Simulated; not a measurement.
## ZnCdSe2: balancing the decomposition

Computed with DFT PBE, scalar-relativistic, plane waves, PAW. All cells share a 420 eV cutoff and Γ-centred k meshes spaced at most about 0.3 Å⁻¹ (2π included). No spin polarisation.

Formation energies are uncorrected and refer to the elements' standard structures at the same level.

These are static total energies at zero pressure. The reference form of Se is held partly by dispersion forces, which this level lacks.

A trial structure of ZnCdSe2 (reached from: ZnCdSe2 type (P3m1); relaxed: space group P3m1 (No. 156), a = 4.205 Å, c = 6.946 Å) has a formation energy of -0.644 eV/atom. At its composition the lowest mixture among the elements and 9 reference phases computed alike (others may be missing) consists of these:

```csv
phase,source,ΔE_f (eV/atom)
CdSe (F-43m),Materials Project,-0.633
ZnSe (F-43m),Materials Project,-0.713
```

**Question.** Write the balanced decomposition and find its energy per atom, per formula unit and per mole of formula units.

**Answer.** Balancing Zn, Cd and Se gives ZnCdSe2 → CdSe + ZnSe. The left side holds 4 atoms, and the products take 2/4 (CdSe) and 2/4 (ZnSe) of them. The mixture therefore lies at 2/4 × (-0.633) + 2/4 × (-0.713) = -0.673 eV/atom. The reaction energy is -0.673 − (-0.644) = -0.029 eV/atom. Times 4 atoms that is -0.116 eV per ZnCdSe2, and times 96.485 it is -11 kJ per mole of ZnCdSe2. Decomposition is downhill, so the trial structure is unstable against this mixture. A margin this small is within the errors of the functional.
